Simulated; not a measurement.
Input and command of a plane-wave DFT calculation:

```yaml
crystal:
  lattice:
    - [-5.9223938844, 5.9223938844, 5.4441661125]
    - [5.9223938844, -5.9223938844, 5.4441661125]
    - [5.9223938844, 5.9223938844, -5.4441661125]
  atoms:
    - { symbol: Rb, position: [0.5, 0.5, 0.0] }
    - { symbol: Rb, position: [0.88300942, 0.67779519, 0.56080461] }
    - { symbol: Rb, position: [0.32220481, 0.88300942, 0.20521424] }
    - { symbol: Rb, position: [0.67779519, 0.11699057, 0.79478576] }
    - { symbol: Rb, position: [0.11699057, 0.32220481, 0.43919539] }
    - { symbol: Hg, position: [0.33985434, 0.75082295, 0.81647223] }
    - { symbol: Hg, position: [0.93435072, 0.52338211, 0.18352777] }
    - { symbol: Hg, position: [0.52338211, 0.33985434, 0.58903139] }
    - { symbol: Hg, position: [0.75, 0.25, 0.5] }
    - { symbol: Hg, position: [0.25, 0.75, 0.5] }
    - { symbol: Hg, position: [0.95247647, 0.86074311, 0.25187399] }
    - { symbol: Hg, position: [0.70060248, 0.95247647, 0.09173336] }
    - { symbol: Hg, position: [0.86074311, 0.60886912, 0.90826664] }
    - { symbol: Hg, position: [0.60886912, 0.70060248, 0.74812601] }
    - { symbol: Hg, position: [0.04752353, 0.13925689, 0.74812601] }
    - { symbol: Hg, position: [0.29939752, 0.04752353, 0.90826664] }
    - { symbol: Hg, position: [0.13925689, 0.39113088, 0.09173336] }
    - { symbol: Hg, position: [0.39113088, 0.29939752, 0.25187399] }
    - { symbol: Hg, position: [0.0, 0.0, 0.0] }
    - { symbol: Hg, position: [0.75082295, 0.93435072, 0.41096861] }
    - { symbol: Hg, position: [0.47661789, 0.66014566, 0.41096861] }
    - { symbol: Hg, position: [0.06564928, 0.47661789, 0.81647223] }
    - { symbol: Hg, position: [0.66014566, 0.24917705, 0.18352777] }
    - { symbol: Hg, position: [0.24917705, 0.06564928, 0.58903139] }
basis:
  ecutwfc: 420
kpoints:
  mp_grid: { grid: [6, 6, 6] }
hamiltonian:
  xc: pbe
scf:
  occupations: { method: gaussian, width: 0.1 }
output:
  forces: true
  stress: true
  eigenvalues: true
relax:
  adjacent_minimum: "off"
  f_tol: 0.01
  max_steps: 80
  cell: { stress_tol: 0.05 }
```

```bash
dft run input.yaml --threads 8 --pin off --max-ram 20480MiB --backend cpu --events-out ev --progress --plain --runs-dir out
```

Processor: Intel(R) Xeon(R) Platinum 8488C (Sapphire Rapids), 8 threads, on a host shared with other jobs.

Problem. How long does it run, and how much memory does it take?

Solution. About 6.8 min on 8 threads of Intel(R) Xeon(R) Platinum 8488C (Sapphire Rapids), with other jobs on the host, peak memory 9 GiB. It solves 255 bands at 36 k points (the mesh reduced by the symmetry that the task leaves, which can be less than the crystal's) with about 16059 plane waves (on the last cell), in 41 SCF iterations over 6 ionic steps.
